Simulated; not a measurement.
# ZrBeB under pressure: fit and missing row

ZrBeB, P-6m2, a = 3.413 Å, c = 3.486 Å. The structure is a Materials Project entry; whether it is the stable form wasn't checked. The program: PBE, PAW, 420 eV, Γ-centred 15×15×12 mesh on 3 atoms, Gaussian smearing 0.10 eV; no spin polarisation. Cell and atoms are relaxed at each pressure, and no other structure is tried, so the rows at high pressure may lie past a change of phase.

```tsv
V (Å³/atom)	P (GPa)
?	89.98
9.591	50.02
10.441	25.00
11.025	11.97
11.467	4.02
11.656	1.03
11.726	-0.01
11.796	-1.03
```

Take V0 = 11.726 Å³/atom, count pressures from its P0 = -0.01 GPa, fit the third-order Birch–Murnaghan form to the other rows, and predict the missing volume.

With the Eulerian strain f = ½[(V0/V)^(2/3) − 1] and y = (P − P0)/[3f(1 + 2f)^(5/2)], the form is the line y = B0 + 1.5 B0 (B0′ − 4) f. Rows (f, y): 0.07169, 166.4; 0.04023, 170.8; 0.02098, 171.8; 0.00750, 172.6; 0.00200, 171.6; -0.00198, 173.4. Means f = 0.02340, y = 171.10; Σ(Δf)² = 0.003976, ΣΔfΔy = -0.3266; the slope is their ratio. y = 173.0 − 82.15 f GPa, so B0 = 173.0 GPa and B0′ = 4 + 2 × (-82.15)/(3 × 173.0) = 3.68. P = 89.98 GPa is met at f = 0.11092 (y = 163.89), so V = V0 (1 + 2f)^(−3/2) = 8.682 Å³/atom. The run gave 8.648 Å³/atom, so the fit is 0.034 Å³/atom too high, 1.1 % of the span of the series, against an rms of 0.004 Å³/atom on the fitted rows. The row lies outside the fitted range. A fourth-order term fitted to the same rows gives P = 88.61 GPa at this row's volume (the line 91.82, the run 89.98), which recovers part of the miss.

The mesh isn't the same in all rows (15×15×12, 15×15×14).

Run times: 8 of the runs behind this (inputs of 3 atoms) took 30 s to 1.8 min of wall time each (median 37 s), on one thread of Intel Xeon at 2.5 GHz (Skylake/Cascade Lake), where recorded. For example: PBE cell relaxation, 1.8 min. Launch command of the longest: `dft run input.yaml --threads 1 --pin off --max-ram 2560MiB --backend cpu --events-out ev --progress --plain --runs-dir out`. Some hosts were shared, so the times are rough. The program was a development build.
